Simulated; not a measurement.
CuO:

```
Cu O
1.0
     2.34465   -1.71340    0.00000
     2.34465    1.71340    0.00000
    -0.86055    0.00000    5.05944
Cu O
2 2
Direct
  0.00320 0.49680 0.00000
  0.49680 0.00320 0.50000
  0.57140 0.40560 0.25370
  0.40560 0.57140 0.75370
```

Base run:

| Item | Value |
| --- | --- |
| Program | unnamed code |
| Functional | LDA |
| Potentials or basis | built-in PAW |
| Cutoff | 420 eV (not typed: the program's choice for these potentials) |
| k mesh | 10 × 10 × 5 |
| Occupations | fermi-dirac, width 0.05 eV |
| Spin | no spin polarisation |
| Hubbard terms | Cu d U = 4.5 eV |

Its results: band gap on the k mesh none (metal or under the smearing width); pressure -7.4 GPa; largest force 0.773 eV/Å.

Q: The run is repeated on the same cell with these changes: functional from LDA to PBEsol. What comes out?

A: Band gap on the k mesh none (metal or under the smearing width); pressure -0.6 GPa; largest force 0.784 eV/Å.

PBEsol binds less tightly than LDA, so the same cell stands under more pressure.

Caveats: the run has no spin polarisation; U without spin polarisation on a metal has little footing; the PAW data sets come from PBE, with cores solved anew for the run's functional, which leaves a small shift of forces and pressure.

Wall time of the runs with 4 atoms in the input: PBEsol+U band structure, 15 s on 2 threads of Arm Neoverse V2; LDA+U band structure, 22 s on 2 threads of Arm Neoverse V1. Each time covers all that its run computed. The hosts were shared, and the program was a development build.
